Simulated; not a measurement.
Method: DFT PBE, scalar-relativistic, plane waves, PAW. All cells share a 420 eV cutoff and Γ-centred k meshes spaced at most about 0.3 Å⁻¹ (2π included). No spin polarisation.

These are static total energies at zero pressure.

Compare these two cells of AlIn2N3, each relaxed at this level.

A.

```yaml
crystal:
  lattice:
    - [-1.69572, 5.12842, 2.41904]
    - [1.69572, -5.12842, 2.41904]
    - [1.69572, 5.12842, -2.41904]
  atoms:
    - { symbol: Al, position: [0.87704, 0.87704, 0.00000] }
    - { symbol: In, position: [0.53989, 0.87679, 0.66310] }
    - { symbol: In, position: [0.21369, 0.87679, 0.33690] }
    - { symbol: N, position: [0.67151, 0.17151, 0.50000] }
    - { symbol: N, position: [0.25219, 0.09984, 0.15235] }
    - { symbol: N, position: [0.94749, 0.09984, 0.84765] }
```

B.

```yaml
crystal:
  lattice:
    - [3.41101, 0.00000, 0.00000]
    - [-1.70551, 2.95402, 0.00000]
    - [0.00000, 0.00000, 8.45017]
  atoms:
    - { symbol: Al, position: [0.00000, 0.00000, 0.32989] }
    - { symbol: In, position: [0.33333, 0.66667, 0.00975] }
    - { symbol: In, position: [0.66667, 0.33333, 0.65475] }
    - { symbol: N, position: [0.33333, 0.66667, 0.75402] }
    - { symbol: N, position: [0.66667, 0.33333, 0.39355] }
    - { symbol: N, position: [0.00000, 0.00000, 0.10805] }
```

**Question.** Which is lower in energy, and by how much?

**Answer.** A is lower, by 68 meV/atom. A has Al and In ordered on zinc blende sites, space group Imm2 (No. 44), 14.0 Å³/atom and a gap of 0.48 eV on its mesh; B has Al and In ordered on zinc blende sites, space group P3m1 (No. 156), 14.2 Å³/atom and a gap of 0.27 eV. In A, around Al lie 4 N at 1.90–1.97 Å; around In lie 4 N at 2.16–2.20 Å; N on a site of symmetry mm2 is surrounded by 2 Al at 1.97 Å and 2 In at 2.20 Å; 1 more site not described. In B, around Al lie 1 N at 1.87 Å and 3 N at 2.04 Å; In on its first site is surrounded by 4 N at 2.14–2.16 Å; N on its first site has 4 In at 2.14–2.16 Å; 3 more sites not described. Origin: A, invented, then shaken at random and relaxed again; B, invented. The lowest form computed isn't among them: it has Al and In ordered on wurtzite sites, space group Cmc2_1 (No. 36), 14.0 Å³/atom, is reached from a Materials Project cell and lies 35 meV/atom below the best shown.

Kohn–Sham gaps at this level usually fall short of measured ones. Cells relaxed within their symmetry can be saddle points. Some structure types and database cells were kept out of the candidates from the start, so a known form may be missing.
